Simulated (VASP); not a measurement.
# Cu2O (Cuprite) (Pn-3m) in VASP: a series of runs, part 2 of 2

VASP 6.6.1. Earlier steps stand in the parts before.

## (4) Relaxation of cell and atoms, PBE

INCAR reads:

```
  PREC = Accurate
  ENCUT = 600
  EDIFF = 1E-6
  ISMEAR = -1
  SIGMA = 0.05
  LREAL = F
  LASPH = T
  NELM = 80
  ALGO = Normal
  ISIF = 3
  LWAVE = F
  LCHARG = F
  GGA = PE
  IBRION = 2
  NSW = 40
  EDIFFG = -0.005
```

KPOINTS reads:

```
regular mesh
0
Gamma
  6 6 6
```

POSCAR reads:

```
Cu2O
1.0
    4.2600000000      0.0000000000      0.0000000000
    0.0000000000      4.2600000000      0.0000000000
    0.0000000000      0.0000000000      4.2600000000
Cu O
4 2
Direct
    0.7500000000      0.2500000000      0.7500000000
    0.7500000000      0.7500000000      0.2500000000
    0.2500000000      0.7500000000      0.7500000000
    0.2500000000      0.2500000000      0.2500000000
    0.5000000000      0.5000000000      0.5000000000
    0.0000000000      0.0000000000      0.0000000000
```

Potentials or basis: VASP PAW PBE potentials, release 54 (Cu, O).

Run with:

```console
> cat potpaw_PBE.54/Cu/POTCAR potpaw_PBE.54/O/POTCAR > POTCAR
> mpirun -np 1 vasp_std > vasp.out
```

OUTCAR:

```text
PREC = Accurate
   ENCUT = 600
   EDIFF = 1E-6
   ISMEAR = -1
   LREAL = F
   LASPH = T
   NELM = 80
   ISIF = 3
   GGA = PE
   IBRION = 2
   NSW = 40
   EDIFFG = -0.005

 ion  position               nearest neighbor table
   1  0.750  0.250  0.750-   5 1.84   6 1.84
   2  0.750  0.750  0.250-   5 1.84   6 1.84
   3  0.250  0.750  0.750-   5 1.84   6 1.84
   4  0.250  0.250  0.250-   5 1.84   6 1.84
   5  0.500  0.500  0.500-   1 1.84   2 1.84   3 1.84   4 1.84
   6  0.000  0.000  0.000-   1 1.84   2 1.84   3 1.84   4 1.84

  LATTYP: Found a simple cubic cell.
 ALAT       =     4.2600000000

  Lattice vectors:

 A1 = (   4.2600000000,   0.0000000000,   0.0000000000)
 A2 = (   0.0000000000,   4.2600000000,   0.0000000000)
 A3 = (   0.0000000000,   0.0000000000,   4.2600000000)

Analysis of symmetry for initial positions (statically):
=====================================================================
 Subroutine PRICEL returns:
 Original cell was already a primitive cell.

 Routine SETGRP: Setting up the symmetry group for a
 simple cubic supercell.

 Subroutine GETGRP returns: Found 48 space group operations
 (whereof 24 operations were pure point group operations)
 out of a pool of 48 trial point group operations.

The static configuration has the point symmetry T_d .
 The point group associated with its full space group is O_h .

Analysis of symmetry for dynamics (positions and initial velocities):
[... 151 lines left out ...]
 NGX is ok and might be reduce to    36
   NGX = 17   NGY = 17   NGZ = 17

--------------------------------------- Ionic step        1  -------------------------------------------

 number of electron      55.9999977 magnetization

 Free energy of the ion-electron system (eV)
  ---------------------------------------------------
  ext. energy  EPLUGINS =         0.00000000
  ---------------------------------------------------
  free energy    TOTEN  =       -27.25853943 eV

  energy without entropy =      -27.25845789  energy(sigma->0) =      -27.25849866

 E-fermi :   5.0917     XC(G=0): -11.0458

 val. band max:        4.7738625384   @ k =   0.0000   0.0000   0.0000
 cond. band min:       5.3125883377   @ k =   0.0000   0.0000   0.0000
 fundamental gap:      0.5387257993
 Fermi energy:         5.0916603524

 k-point     1 :       0.0000    0.0000    0.0000
  band No.  band energies     occupation
      1     -15.3871      2.00000
      2     -14.6491      2.00000
      3      -2.4741      2.00000
      4      -2.4741      2.00000
      5      -2.4741      2.00000
      6      -0.0898      2.00000
[... 828 lines left out ...]
--------------------------------------- Ionic step        4  -------------------------------------------

 number of electron      55.9999965 magnetization

 Free energy of the ion-electron system (eV)
  ---------------------------------------------------
  ext. energy  EPLUGINS =         0.00000000
  ---------------------------------------------------
  free energy    TOTEN  =       -27.29004827 eV

  energy without entropy =      -27.28989263  energy(sigma->0) =      -27.28997045

 E-fermi :   4.6843     XC(G=0): -10.8647

 val. band max:        4.4012698941   @ k =   0.0000   0.0000   0.0000
 cond. band min:       4.8669778664   @ k =   0.0000   0.0000   0.0000
 fundamental gap:      0.4657079724
 Fermi energy:         4.6842501471

 k-point     1 :       0.0000    0.0000    0.0000
  band No.  band energies     occupation
      1     -15.4844      2.00000
      2     -14.8091      2.00000
      3      -2.5600      2.00000
      4      -2.5600      2.00000
      5      -2.5600      2.00000
      6      -0.2531      2.00000
[... 742 lines left out ...]
  FREE ENERGIE OF THE ION-ELECTRON SYSTEM (eV)
  ---------------------------------------------------
  free  energy   TOTEN  =       -27.2900482693 eV

  energy  without entropy=      -27.2898926279  energy(sigma->0) =      -27.28997045

 reached required accuracy - stopping structural energy minimisation
```

CONTCAR:

```text
Cu2O
   1.00000000000000
     4.3081054188541970   -0.0000000000000000   -0.0000000000000000
    -0.0000000000000000    4.3081054188541970   -0.0000000000000000
     0.0000000000000000    0.0000000000000000    4.3081054188541970
  Cu              O
     4     2
Direct
     0.7500000000000000    0.2500000000000000    0.7500000000000000
     0.7500000000000000    0.7500000000000000    0.2500000000000000
     0.2500000000000000    0.7500000000000000    0.7500000000000000
     0.2500000000000000    0.2500000000000000    0.2500000000000000
     0.5000000000000000    0.5000000000000000    0.5000000000000000
     0.0000000000000000    1.0000000000000000    1.0000000000000000

  0.00000000E+00  0.00000000E+00  0.00000000E+00
  0.00000000E+00  0.00000000E+00  0.00000000E+00
  0.00000000E+00  0.00000000E+00  0.00000000E+00
  0.00000000E+00  0.00000000E+00  0.00000000E+00
  0.00000000E+00  0.00000000E+00  0.00000000E+00
  0.00000000E+00  0.00000000E+00  0.00000000E+00
```

It took 85 s on 1 thread of Intel Xeon Platinum 8559C (Emerald Rapids), shared host; peak memory 0.22 GiB.

Results:

- Free energy: -27.2900 eV
- Relaxed volume: 13.33 Å³/atom
- Relaxed cell: a = 4.308 Å, b = 4.308 Å, c = 4.308 Å, α = 90.00°, β = 90.00°, γ = 90.00°
- Space group after relaxing (to 0.05 Å): Pn-3m (No. 224)
- Energy gained by relaxing: 5.3 meV/atom
- Ionic steps: 4
- Pressure after relaxing: 0.0 GPa
- Band gap on the k mesh: 0.47 eV, direct

The path:
| step | energy change (eV) | largest force (eV/Å) | pressure (GPa) | volume (Å³) |
| --- | --- | --- | --- | --- |
| 1 | 0.0000 | 0.0000 | 4.07 | 77.31 |
| 2 | -0.0265 | 0.0000 | -1.51 | 81.03 |
| 3 | -0.0315 | 0.0000 | 0.07 | 79.90 |
| 4 | -0.0315 | 0.0000 | 0.02 | 79.96 |

Final structure:
```xyz
6
Lattice="4.3081 0.0000 0.0000 0.0000 4.3081 0.0000 0.0000 0.0000 4.3081" Properties=species:S:1:pos:R:3 pbc="T T T"
Cu    3.2311    1.0770    3.2311
Cu    3.2311    3.2311    1.0770
Cu    1.0770    3.2311    3.2311
Cu    1.0770    1.0770    1.0770
O     2.1541    2.1541    2.1541
O     0.0000    4.3081    4.3081
```

Levels at points of the mesh, in eV from the valence-band top:
```
           k point  band 24  band 25  band 26  band 27  band 28  band 29  band 30  band 31  band 32  band 33
(0.00, 0.00, 0.00)    -1.50    -1.50     0.00     0.00     0.00     0.47     1.37     1.37     7.75     7.75
(0.50, 0.00, 0.00)    -1.60    -1.14    -1.14    -0.37    -0.37     2.19     2.19     4.26     4.26     7.25
(0.50, 0.50, 0.00)    -1.40    -1.15    -1.15    -0.62    -0.62     1.91     1.91     3.79     3.79     6.72
(0.50, 0.50, 0.50)    -1.55    -0.96    -0.54    -0.54    -0.54     2.52     2.52     2.52     4.78     4.78
```

## (5) The reference run

An earlier run on the cell as given: functional PBE; potentials or basis VASP PAW PBE potentials, release 64 (Cu, O); cutoff 520 eV; k mesh 6 × 6 × 6; occupations fermi-dirac, width 0.05 eV; no spin polarisation.

- Pressure: 4.0 GPa
- Band gap on the k mesh: 0.54 eV, direct

## (6) The runs side by side

| task | potentials or basis | cell | cutoff (eV) | gap on the mesh (eV) | pressure (GPa) | relaxed volume (Å³/atom) |
| --- | --- | --- | --- | --- | --- | --- |
| relaxation of cell and atoms | VASP PAW PBE potentials, release 64 (Cu, O_h) | relaxed | 980 | 0.47 | 0.0 | 13.33 |
| relaxation of cell and atoms | VASP PAW PBE potentials, release 64 (Cu, O_s) | relaxed | 480 | 0.47 | 0.1 | 13.30 |
| relaxation of cell and atoms | VASP PAW PBE potentials, release 54 (Cu, O) | relaxed | 600 | 0.47 | 0.0 | 13.33 |
| single point | VASP PAW PBE potentials, release 64 (Cu, O) | as given | 520 | 0.54 | 4.0 | - |

Alike in all rows: level PBE; no spin polarisation; k mesh 6 × 6 × 6; smearing fermi-dirac 0.05 eV.

Absolute energies hang on the potentials; compare differences alone.
